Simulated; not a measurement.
# TiCo3 (Pm-3m): notebook, part 2 of 2

Earlier steps stand in the parts before.

## Step 3: Band structure, PBEsol, collinear spin, ferromagnetic start

Input file input.yaml:

```yaml
crystal:
  lattice:
    - [3.571, 0.0, 0.0]
    - [0.0, 3.571, 0.0]
    - [0.0, 0.0, 3.571]
  atoms:
    - { symbol: Co, position: [0.5, 0.5, 0.0], spin: 2.0 }
    - { symbol: Co, position: [0.5, 0.0, 0.5], spin: 2.0 }
    - { symbol: Co, position: [0.0, 0.5, 0.5], spin: 2.0 }
    - { symbol: Ti, position: [0.0, 0.0, 0.0], spin: 1.0 }
kpoints:
  mp_grid: { grid: [8, 8, 8] }
  band_path:
    path:
      - [0.0, 0.0, 0.0]
      - [0.0, 0.5, 0.0]
      - [0.5, 0.5, 0.0]
      - [0.0, 0.0, 0.0]
      - [0.5, 0.5, 0.5]
      - [0.0, 0.5, 0.0]
    npoints: 10
scf:
  occupations: { method: fermi_dirac, width: 0.05 }
hamiltonian:
  xc: pbesol
  pseudopotentials:
    kind: all_electron
    lapw: { basis_error: 0.002 }
    relativity: none
magnetization:
  spin_polarized: true
output:
  forces: true
  stress: true
  eigenvalues: true
```

Potentials or basis: all-electron LAPW, non-relativistic.

Command:

```
> dft run input.yaml --threads 4 --pin off --max-ram 12288MiB --backend cpu --events-out ev --progress --plain --runs-dir out
```

What it wrote:

```text
Warning: RAYON_NUM_THREADS=4 ignored (pool sized by the plan → 4); use --threads N
[... 75 lines left out ...]
  k-point 1 ↑: bands = ["-73.5715", "-73.5222", "-73.5204", "-39.0723", "-39.0723", "-39.0701", "-38.8849", "-38.8849", "-38.8840", "-38.8629", "-38.8570", "-38.8570", "-36.4032", "-13.5543", "-13.5445", "-13.5445", "10.9834", "14.1172", "14.1602", "14.3768", "14.8769", "14.8950", "14.8950", "16.8839", "17.0181", "17.0181", "17.7967", "17.8885", "18.3184", "18.4152", "18.4152", "18.7124", "20.3707", "20.8436", "21.1586", "21.1586", "21.7413", "22.0626", "23.1792", "23.1792", "29.9995", "30.2260"]
  k-point 2 ↑: bands = ["-73.5666", "-73.5271", "-73.5203", "-39.0631", "-39.0631", "-39.0535", "-38.8893", "-38.8893", "-38.8851", "-38.8849", "-38.8618", "-38.8618", "-36.3971", "-13.5794", "-13.5459", "-13.5459", "11.5839", "14.2665", "14.5084", "14.6245", "15.0722", "15.1546", "15.1546", "16.6606", "17.1383", "17.1383", "17.5767", "17.7638", "17.7638", "17.8968", "18.1053", "18.7129", "18.9888", "20.4899", "20.4899", "20.6277", "21.4754", "22.0270", "24.6049", "24.6049", "29.7397", "30.0585"]
  k-point 34 ↓: bands = ["-72.3342", "-72.3342", "-72.3342", "-37.9022", "-37.8743", "-37.8743", "-37.8743", "-37.6925", "-37.6925", "-37.6925", "-37.6371", "-37.6371", "-36.7174", "-13.9111", "-13.9111", "-13.9111", "14.4828", "14.4828", "14.4828", "15.2568", "17.4638", "17.4638", "17.4638", "17.7713", "17.7713", "17.7713", "17.8917", "17.8917", "18.5958", "19.3899", "19.3899", "19.3899", "19.6476", "19.6476", "19.6476", "21.0396", "21.0396", "21.0396", "21.6702", "21.6702", "27.2290", "27.2290"]
```

It took 22 s on 4 threads of Arm Neoverse V2, shared host; peak memory 0.68 GiB.

What came out:

- Free energy: -135865.3446 eV
- Pressure: -0.9 GPa
- Band gap along the path: none (metal or under the smearing width)
- Net moment: 2.50 μB per cell
- Absolute moment: 3.61 μB per cell
- Site moments: Co +1.00; Ti -0.37 μB

Levels at the corners of the path, in eV from the Fermi level:
Spin up:
```tsv
point	band 29	band 30	band 31	band 32	band 33	band 34	band 35	band 36
Γ	-0.28	0.04	0.04	0.04	2.26	2.26	3.29	3.29
X	-1.17	-1.12	-1.12	-0.66	0.04	1.09	1.09	1.65
M	-1.50	-1.50	-1.41	-0.97	-0.89	1.61	1.61	1.72
Γ	-0.28	0.04	0.04	0.04	2.26	2.26	3.29	3.29
R	-0.20	-0.20	-0.20	-0.16	0.81	0.81	0.81	1.86
X	-1.17	-1.12	-1.12	-0.66	0.04	1.09	1.09	1.65
```
Spin down:
```tsv
point	band 28	band 29	band 30	band 31	band 32	band 33
Γ	0.39	0.98	1.17	1.17	1.17	2.65
X	-0.34	-0.23	-0.23	-0.04	0.58	1.15
M	-1.28	-0.42	-0.36	-0.36	-0.10	0.09
Γ	0.39	0.98	1.17	1.17	1.17	2.65
R	-0.78	-0.08	0.71	0.71	0.71	0.97
X	-0.34	-0.23	-0.23	-0.04	0.58	1.15
```

Caveat: the starting moments weren't kept.

## Step 4: Band structure, PBEsol, collinear spin, ferromagnetic start

Changes to input.yaml since step 3:

```diff
@@ -25,6 +25,3 @@
   xc: pbesol
-  pseudopotentials:
-    kind: all_electron
-    lapw: { basis_error: 0.002 }
-    relativity: none
+  pseudopotentials: { kind: all_electron, datasets: crystal }
 magnetization:
@@ -35 +32,3 @@
   eigenvalues: true
+  elf: true
+  volumetric_format: npy
```

Potentials or basis: all-electron PAW datasets made for the crystal.

Command:

```
> dft run input.yaml --threads 4 --pin off --max-ram 12288MiB --backend cpu --events-out ev --progress --plain --runs-dir out
```

Run time: 28 s. Hardware: 4 threads of Arm Neoverse V2, shared host; peak memory 1.3 GiB.

It converged, with:

```
Free energy             : -136862.0126 eV
Pressure                : -3.9 GPa
Band gap along the path : none (metal or under the smearing width)
Net moment              : 2.51 μB per cell
Absolute moment         : 3.60 μB per cell
Site moments            : Co +1.01; Ti -0.33 μB
```

Levels at the corners of the path, in eV from the Fermi level:
Spin up:
```csv
point,band 28,band 29,band 30,band 31,band 32,band 33,band 34,band 35,band 36,band 37
Γ,-0.79,-0.26,0.06,0.06,0.06,2.29,2.29,3.13,3.13,3.13
X,-1.39,-1.17,-1.10,-1.10,-0.65,0.06,1.11,1.11,1.69,2.51
M,-1.54,-1.50,-1.50,-1.42,-0.96,-0.87,1.64,1.64,1.64,1.64
Γ,-0.79,-0.26,0.06,0.06,0.06,2.29,2.29,3.13,3.13,3.13
R,-1.35,-0.31,-0.18,-0.18,-0.18,0.68,0.68,0.68,1.86,1.86
X,-1.39,-1.17,-1.10,-1.10,-0.65,0.06,1.11,1.11,1.69,2.51
```
Spin down:
```csv
point,band 28,band 29,band 30,band 31,band 32,band 33
Γ,0.41,1.00,1.18,1.18,1.18,2.69
X,-0.35,-0.22,-0.22,-0.03,0.59,1.18
M,-1.28,-0.41,-0.35,-0.35,-0.08,0.09
Γ,0.41,1.00,1.18,1.18,1.18,2.69
R,-0.76,-0.23,0.59,0.59,0.59,0.99
X,-0.35,-0.22,-0.22,-0.03,0.59,1.18
```

Caveat: the starting moments weren't kept.

## Step 5: Band structure, PBEsol, collinear spin, ferromagnetic start

Changes to input.yaml since step 4:

```diff
@@ -25,3 +25,6 @@
   xc: pbesol
-  pseudopotentials: { kind: all_electron, datasets: crystal }
+  pseudopotentials:
+    kind: all_electron
+    lapw: { basis_error: 0.002 }
+    dirac_shells: { Co: ["2p"], Ti: ["2p"] }
 magnetization:
@@ -32,3 +35 @@
   eigenvalues: true
-  elf: true
-  volumetric_format: npy
```

Potentials or basis: all-electron LAPW, inner shells corrected to Dirac's equation.

Command:

```
> dft run input.yaml --threads 4 --pin off --max-ram 12288MiB --backend cpu --events-out ev --progress --plain --runs-dir out
```

What it wrote:

```text
Warning: RAYON_NUM_THREADS=4 ignored (pool sized by the plan → 4); use --threads N
[... 75 lines left out ...]
  k-point 1 ↑: bands = ["-76.3710", "-76.3283", "-76.3268", "-39.8939", "-39.8939", "-39.8918", "-39.7026", "-39.7026", "-39.7017", "-39.6856", "-39.6800", "-39.6800", "-37.3425", "-13.7370", "-13.7273", "-13.7273", "10.6933", "14.0970", "14.1476", "14.3620", "14.8911", "14.9082", "14.9082", "16.9127", "17.0472", "17.0472", "17.8217", "17.9140", "18.3576", "18.4426", "18.4426", "18.7522", "20.3187", "20.8944", "21.1521", "21.1521", "21.7004", "22.1407", "23.1363", "23.1363", "29.9051", "29.9994"]
  k-point 2 ↑: bands = ["-76.3667", "-76.3326", "-76.3268", "-39.8856", "-39.8856", "-39.8768", "-39.7068", "-39.7068", "-39.7059", "-39.7025", "-39.6841", "-39.6841", "-37.3367", "-13.7617", "-13.7286", "-13.7286", "11.3016", "14.2176", "14.5022", "14.6141", "15.0871", "15.1653", "15.1653", "16.6882", "17.1647", "17.1647", "17.5980", "17.7779", "17.7779", "17.9212", "18.1412", "18.7527", "18.8747", "20.5114", "20.5114", "20.6810", "21.5027", "22.1046", "24.5437", "24.5437", "29.6763", "29.7375"]
  k-point 34 ↓: bands = ["-75.1299", "-75.1299", "-75.1299", "-38.7211", "-38.6824", "-38.6824", "-38.6824", "-38.5094", "-38.5094", "-38.5094", "-38.4686", "-38.4686", "-37.6492", "-14.0857", "-14.0857", "-14.0857", "14.3882", "14.3882", "14.3882", "15.2239", "17.4855", "17.4855", "17.4855", "17.7965", "17.7965", "17.7965", "17.9294", "17.9294", "18.4645", "19.2801", "19.2801", "19.2801", "19.6825", "19.6825", "19.6825", "21.0758", "21.0758", "21.0758", "21.7525", "21.7525", "27.0601", "27.0601"]
```

bands.tsv:

```text
[... 63 lines left out ...]
```

Run time: 23 s. Hardware: 4 threads of Arm Neoverse V2, shared host; peak memory 0.68 GiB.

Results:

```
Free energy             : -136864.5891 eV
Pressure                : -3.9 GPa
Band gap along the path : none (metal or under the smearing width)
Net moment              : 2.51 μB per cell
Absolute moment         : 3.60 μB per cell
Site moments            : Co +1.00; Ti -0.37 μB
```

Levels at the corners of the path, in eV from the Fermi level:
Spin up:
```
point  band 30  band 31  band 32  band 33  band 34  band 35
    Γ     0.06     0.06     0.06     2.29     2.29     3.13
    X    -1.10    -1.10    -0.65     0.06     1.11     1.11
    M    -1.50    -1.42    -0.96    -0.87     1.64     1.64
    Γ     0.06     0.06     0.06     2.29     2.29     3.13
    R    -0.18    -0.18    -0.18     0.68     0.68     0.68
    X    -1.10    -1.10    -0.65     0.06     1.11     1.11
```
Spin down:
```csv
point,band 28,band 29,band 30,band 31,band 32,band 33
Γ,0.41,1.00,1.18,1.18,1.18,2.69
X,-0.35,-0.22,-0.22,-0.03,0.59,1.18
M,-1.28,-0.41,-0.35,-0.35,-0.08,0.09
Γ,0.41,1.00,1.18,1.18,1.18,2.69
R,-0.76,-0.23,0.59,0.59,0.59,0.99
X,-0.35,-0.22,-0.22,-0.03,0.59,1.18
```

Caveat: the starting moments weren't kept.

## Step 6: Overview

```tsv
potentials or basis	cutoff (eV)	basis error allowed	pressure (GPa)	moment (μB)
all-electron LAPW, scalar-relativistic	276	0.002 eV/atom	-3.9	2.51
all-electron LAPW, non-relativistic	276	0.002 eV/atom	-0.9	2.50
all-electron PAW datasets made for the crystal	300	-	-3.9	2.51
all-electron LAPW, inner shells corrected to Dirac's equation	276	0.002 eV/atom	-3.9	2.51
```

Alike in all rows: task band structure; level PBEsol; spin collinear, ferromagnetic start; cell as given; k mesh 8 × 8 × 8; smearing fermi-dirac 0.05 eV.

Caveats: the starting moments weren't kept.

Compare energies only between runs with the same functional and basis.
